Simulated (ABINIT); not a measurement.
SnS2 (Berndtite-2T):

```
CELL_PARAMETERS angstrom
3.63900 0.00000 0.00000
-1.81950 3.15147 0.00000
0.00000 0.00000 5.86800
ATOMIC_POSITIONS crystal
Sn 0.00000 0.00000 0.00000
S 0.66667 0.33333 0.75000
S 0.33333 0.66667 0.25000
```

Base run:

| Item | Value |
| --- | --- |
| Program | ABINIT 10.8.3 (patched build) |
| Functional | PBE |
| Potentials or basis | PseudoDojo NC SR PBE v0.4.1 standard |
| Cutoff | 871 eV |
| k mesh | 6 × 6 × 4 |
| Occupations | fermi-dirac, width 0.05 eV |
| Spin | no spin polarisation |

Its results: band gap on the k mesh 1.45 eV, indirect (least direct gap 1.94 eV); largest force 0.282 eV/Å.

Task: The run is repeated on the same cell with these changes: functional from PBE to LDA; potentials or basis from PseudoDojo NC SR PBE v0.4.1 standard to PseudoDojo NC SR LDA v0.4.1 standard. What comes out?

Result: Band gap on the k mesh 1.27 eV, indirect (least direct gap 1.71 eV); largest force 0.016 eV/Å.

Caveats: spin-orbit coupling is left out, which moves the levels of the heavy elements.

A k mesh can miss the band edges.

Wall time of the runs with 3 atoms in the input: LDA single point, 41 s on one thread of Arm Neoverse V2; PBE single point, 77 s on one thread of Intel Xeon at 2.7 GHz. Launch command: `abinit run.abi > log 2>&1`. Each time covers all that its run computed. The hosts were shared, so the times are rough.
